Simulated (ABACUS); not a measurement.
# BeSe (F-43m) in ABACUS: notebook

The runs below take BeSe through single point, with PBE.

All numbers are computed with ABACUS 3.10.1; they aren't measurements. Logs are shortened: lines on timing, memory, paths and dates and some standing lists are left out, and cuts for length are marked.

### Step 1. The structure

Symmetry: F-43m, No. 216, cubic system. Conventional cell: a = 5.070 Å, b = 5.070 Å, c = 5.070 Å, α = 90.00°, β = 90.00°, γ = 90.00°. Around Se (site symmetry -43m) lie 4 Be at 2.20 Å. Be (site symmetry -43m) has 4 Se at 2.20 Å as nearest neighbours.

### Step 2. Single point, PBE

Input file INPUT:

```
INPUT_PARAMETERS
suffix              BeSe
calculation         scf
basis_type          lcao
pseudo_dir          ./
orbital_dir         ./
symmetry            1
dft_functional      pbe
ecutwfc             100
pseudo_rcut         10
nspin               1
nbands              14
ks_solver           genelpa
smearing_method     fd
smearing_sigma      0.00367493
scf_thr             1e-07
scf_nmax            100
mixing_type         broyden
mixing_beta         0.7
cal_force           1
cal_stress          1
out_mul             1
out_chg             1
out_pot             2
out_elf             1
```

Input file STRU:

```
ATOMIC_SPECIES
Se 78.9710 Se.upf
Be 9.0122 Be.upf

NUMERICAL_ORBITAL
Se_confined-atom_7au_2s2p2d.orb
Be_confined-atom_7au_3s1p.orb

LATTICE_CONSTANT
1.8897261246

LATTICE_VECTORS
0.0000000000 2.5350000000 2.5350000000
2.5350000000 0.0000000000 2.5350000000
2.5350000000 2.5350000000 0.0000000000

ATOMIC_POSITIONS
Direct

Se
0.0
1
0.7500000000 0.7500000000 0.7500000000 1 1 1

Be
0.0
1
0.0000000000 0.0000000000 0.0000000000 1 1 1
```

Input file KPT:

```
K_POINTS
0
Gamma
9 9 9 0 0 0
```

Potentials or basis: PseudoDojo NC SR 0.4.1 PBE standard, DZP LCAO (the cutoffs set its grid).

Started as:

```sh
$ OMP_NUM_THREADS=1 mpirun -np 4 abacus > log
```

running log:

```text
ABACUS v3.10.1

               Atomic-orbital Based Ab-initio Computation at UStc

 ------------------------------------------------------------------------------------

 READING GENERAL INFORMATION
                           global_out_dir = OUT.BeSe/
                           global_in_card = INPUT
                               pseudo_dir = ./
                              orbital_dir = ./
                                    DSIZE = 4
                                    GSIZE = 1

 READING UNITCELL INFORMATION
                                    ntype = 2
                  lattice constant (Bohr) = 1.88973
              lattice constant (Angstrom) = 1

 READING ATOM TYPE 1
                               atom label = Se
                      L=0, number of zeta = 2
                      L=1, number of zeta = 2
                      L=2, number of zeta = 2
             number of atom for this type = 1

 READING ATOM TYPE 2
                               atom label = Be
                      L=0, number of zeta = 3
                      L=1, number of zeta = 1
             number of atom for this type = 1

                        TOTAL ATOM NUMBER = 2
DIRECT COORDINATES
    atom                   x                   y                   z     mag                  vx                  vy                  vz
taud_Se1            0.7500000000        0.7500000000        0.7500000000  0.0000        0.0000000000        0.0000000000        0.0000000000
taud_Be1            0.0000000000        0.0000000000        0.0000000000  0.0000        0.0000000000        0.0000000000        0.0000000000

                          Volume (Bohr^3) = 219.867
                             Volume (A^3) = 32.5809

 Lattice vectors: (Cartesian coordinate: in unit of a_0)
                   +0              +2.535              +2.535
               +2.535                  +0              +2.535
               +2.535              +2.535                  +0
 Reciprocal vectors: (Cartesian coordinate: in unit of 2 pi/a_0)
            -0.197239           +0.197239           +0.197239
            +0.197239           -0.197239           +0.197239
            +0.197239           +0.197239           -0.197239
 The esolver type has been set to : ksdft_lcao

                PAO radial cut off (Bohr) = 10

 Read in pseudopotential file is Se.upf
                     pseudopotential type = NC
          exchange-correlation functional = PBE
                 nonlocal core correction = 1
                        valence electrons = 16
                                     lmax = 2
                           number of zeta = 3
                     number of projectors = 6
                           L of projector = 0
[... 5 lines left out ...]
                PAO radial cut off (Bohr) = 10

 Read in pseudopotential file is Be.upf
                     pseudopotential type = NC
[... 211 lines left out ...]
             meshcell numbers in big cell = [ 3, 3, 3 ]
                        extended fft grid = [ 19, 19, 19 ]
                dimension of extened grid = [ 54, 54, 54 ]
                            UnitCellTotal = 125
              Atom number in sub-FFT-grid = 2
    Local orbitals number in sub-FFT-grid = 24
                                ParaV.nnr = 10782
                                 init_chg = atomic

 LCAO ALGORITHM --------------- ION=   1  ELEC=   1--------------------------------

 Density error is 0.0381511225817
----------------------------------------------------------
     Energy           Rydberg                 eV
----------------------------------------------------------
 E_KohnSham     -270.4686263413      -3679.9144484747
 E_Harris       -269.4221034341      -3665.6757738489
 E_Fermi        0.6762116528         9.2003315315
----------------------------------------------------------
[... 80 lines left out ...]
 Density error is 1.13207776821e-08
----------------------------------------------------------
     Energy           Rydberg                 eV
----------------------------------------------------------
 E_KohnSham     -270.4692836225      -3679.9233912442
 E_KS(sigma->0) -270.4692836225      -3679.9233912442
 E_Harris       -270.4692829432      -3679.9233820020
 E_band         -40.2503802873       -547.6345185745
 E_one_elec     -152.5852732311      -2076.0291468295
 E_Hartree      76.3650010409        1038.9991419322
 E_xc           -53.3719878711       -726.1631486335
 E_Ewald        -140.8770235613      -1916.7302377134
 E_entropy(-TS) -0.0000000000        -0.0000000000
 E_descf        0.0000000000         0.0000000000
 E_exx          0.0000000000         0.0000000000
 E_Fermi        0.7088444770         9.6443238833
----------------------------------------------------------

 charge density convergence is achieved
 final etot is -3679.9233912 eV
 EFERMI = 9.6443238833 eV
The vacuum level is 10.34236939 eV

 STATE ENERGY(eV) AND OCCUPATIONS    NSPIN == 1
 1/35 kpoint (Cartesian) = 0.0000 0.0000 0.0000 (940 pws)
       1       -91.7815     0.00274348
       2       -38.6014     0.00274348
       3       -38.6014     0.00274348
       4       -38.6014     0.00274348
       5       -38.5873     0.00274348
       6       -38.5873     0.00274348
       7       -5.94789     0.00274348
       8        8.23395     0.00274348
       9        8.23395     0.00274348
      10        8.23395     0.00274348
      11        13.1260    1.57225e-33
      12        13.1652    7.17907e-34
      13        13.1652    7.17907e-34
      14        13.1652    7.17907e-34
[... 66 lines left out ...]
       1       -91.7815      0.0164609
       2       -38.6014      0.0164609
       3       -38.6012      0.0164609
       4       -38.6012      0.0164609
       5       -38.5873      0.0164609
       6       -38.5872      0.0164609
       7       -5.77362      0.0164609
       8        7.28076      0.0164609
       9        7.67045      0.0164609
      10        7.67045      0.0164609
      11        12.7433    1.99255e-29
      12        14.0231    1.52373e-40
      13        14.0231    1.52373e-40
      14        14.2797    9.00437e-43

[... levels at 29 further k points ...]

 correction force for each atom along direction 1 is 0.0418616
 correction force for each atom along direction 2 is 0.0160669
 correction force for each atom along direction 3 is 0.0214996
------------------------------------------------------------------------------------------
 TOTAL-FORCE (eV/Angstrom)
------------------------------------------------------------------------------------------
                       Se1         0.0000000000         0.0000000000         0.0000000000
                       Be1         0.0000000000         0.0000000000         0.0000000000
------------------------------------------------------------------------------------------

----------------------------------------------------------------
 TOTAL-STRESS (KBAR)
----------------------------------------------------------------
        74.0098544715         0.0000000000         0.0000000000
         0.0000000000        74.0098544715         0.0000000000
        -0.0000000000         0.0000000000        74.0098544715
----------------------------------------------------------------
 TOTAL-PRESSURE: 74.009854 KBAR

 --------------------------------------------
 !FINAL_ETOT_IS -3679.9233912442223300 eV
 --------------------------------------------
```

stdout:

```text
ABACUS v3.10.1
,Local thread limit: 96

               Atomic-orbital Based Ab-initio Computation at UStc

%%%%%%%%%%%%%%%%%%%%%%%%%%%%%%%%%%%%%%%%%%%%%%%%%%%%%%%%%%%%%%%%%%%%%%%%%%%%%%%%%%%%%%%%%%%%%%%%%%%%%%%%%
[... 37 lines left out ...]
 TOTAL-STRESS (KBAR)
----------------------------------------------------------------
        74.0098544715         0.0000000000         0.0000000000
         0.0000000000        74.0098544715         0.0000000000
        -0.0000000000         0.0000000000        74.0098544715
----------------------------------------------------------------
 TOTAL-PRESSURE: 74.009854 KBAR
```

mulliken.txt:

```text
 0
CALCULATE THE MULLIkEN ANALYSIS FOR EACH ATOM
 Total charge:	20
Decomposed Mulliken populations
0                             Zeta of Se              Spin 1
s                                      0              1.8611
[... 33 lines left out ...]
s                                      0              2.0003
s                                      1              0.4771
s                                      2             -0.0191
SUM OVER M+Zeta                                       2.4583

pz                                     0              0.3820
px                                     0              0.4058
py                                     0              0.4392
SUM OVER M                                            1.2270
SUM OVER M+Zeta                                       1.2270

SUM OVER M+Zeta+L                                     3.6853

Total Charge on atom:                 Be              3.6853
```

Run time: 3.4 s. Hardware: 4 MPI ranks of AMD EPYC 7B13 (Zen 3), shared host; peak memory 0.36 GiB.

Results:

* Free energy: -3679.9234 eV
* Pressure: 7.4 GPa
* Band gap on the k mesh: 3.10 eV, indirect (least direct gap 4.89 eV)
* Mulliken charges: Se -0.31; Be +0.31 e

Levels at points of the mesh, in eV from the valence-band top:
```csv
k point,band 8,band 9,band 10,band 11,band 12,band 13
"(0.00, 0.00, 0.00)",0.00,0.00,0.00,4.89,4.93,4.93
```

Caveat: the atomic orbitals were generated for these runs and aren't a published set; Mulliken charges move with the basis; an odd mesh through Γ misses points on the zone boundary, where band edges often lie; the basis of atomic orbitals isn't converged, which shifts pressures, moduli and gaps.

(Part 1 of 2 ends here.)
